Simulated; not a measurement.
# Varying the input for Au

All trials start from this input:

```yaml
crystal:
  lattice:
    - [1.411309965, -2.555933025, 0.0]
    - [1.411309965, 2.555933025, 0.0]
    - [0.0, 0.0, 4.89316961]
  atoms:
    - { symbol: Au, position: [0.66532797, 0.33467203, 0.25] }
    - { symbol: Au, position: [0.33467203, 0.66532797, 0.75] }
basis:
  ecutwfc: 420
kpoints:
  mp_grid: { grid: [6, 6, 4] }
hamiltonian:
  xc: pbe
scf:
  occupations: { method: gaussian, width: 0.1 }
output:
  forces: true
  stress: true
  eigenvalues: true
```

Command:

```bash
dft run input.yaml --threads 1 --pin off --max-ram 1331MiB --backend cpu --events-out ev --progress --plain --runs-dir out
```

The run converges in 6 SCF iterations on 39 irreducible k-points: pressure 3.38 GPa, largest force 0.027 eV/Å, no gap.

Settings here are deliberately varied, not converged. Each trial's input is given as a difference from the reference's; energies are extrapolated to zero smearing where there is one, and pressure is positive in compression. Charged cells sit in a uniform background, and their pressures hang on that convention.

Trial 1:

```diff
 scf:
+  max_iter: 30
+  convergence: { dr2_threshold: "1e-5 eV" }
+efield:
+  axis: 0
+  amplitude: 0.1
```

The program refuses the input:

```text
Error: invalid value for `efield.axis`: must be in [1, 3]; got 0
```

Next try, with these keys changed back:

```diff
-efield:
-  axis: 0
-  amplitude: 0.1
```

The run converges in 6 SCF iterations on 39 irreducible k-points: the reference's energy to 0.01 meV per atom, pressure 3.38 GPa, largest force 0.027 eV/Å, no gap. It warns that the SCF threshold is loose for the forces; that the SCF threshold is loose for the stress.

Trial 2:

```diff
+total_charge: -0.5
 basis:
-  ecutwfc: 420
+  ecutwfc: 320
```

The run converges in 6 SCF iterations on 39 irreducible k-points: pressure 9.72 GPa (with the neutralising background of the charged cell), no gap. It warns that the cutoff lies under the recommended one, 420 eV for these potentials.

Trial 3:

```diff
 kpoints:
-  mp_grid: { grid: [6, 6, 4] }
+  mp_grid: { grid: [4, 4] }
 scf:
+  max_iter: 51
```

The program refuses the input:

```text
Error: YAML parse error: error: line 12 column 14: invalid length 2, expected an array of length 3
```

Trial 4:

```diff
 kpoints:
-  mp_grid: { grid: [6, 6, 4] }
+  mp_grid: { grid: [4, 4, 2], shift: [0.5, 0.5, 0] }
```

The run converges in 6 SCF iterations on 12 irreducible k-points: energy 119 meV per atom below the reference, pressure 2.76 GPa, largest force 0.097 eV/Å, no gap.

Trial 5:

```diff
 basis:
+  xc_grid: 2
 scf:
-  occupations: { method: gaussian, width: 0.1 }
+  occupations: { method: fermi_dirac, width: 0.014 }
```

The run converges in 6 SCF iterations on 39 irreducible k-points: energy 0.17 meV per atom below the reference, pressure 3.38 GPa, largest force 0.027 eV/Å, no gap.

Trial 6:

```diff
 kpoints:
-  mp_grid: { grid: [6, 6, 4] }
+  mp_grid: { grid: [4, 4, 2] }
 hamiltonian:
-  xc: pbe
+  xc: pw92
 scf:
-  occupations: { method: gaussian, width: 0.1 }
+  occupations: { method: fermi_dirac, width: 0.019 }
```

The run converges in 6 SCF iterations on 14 irreducible k-points: pressure -8.77 GPa, largest force 0.203 eV/Å, no gap.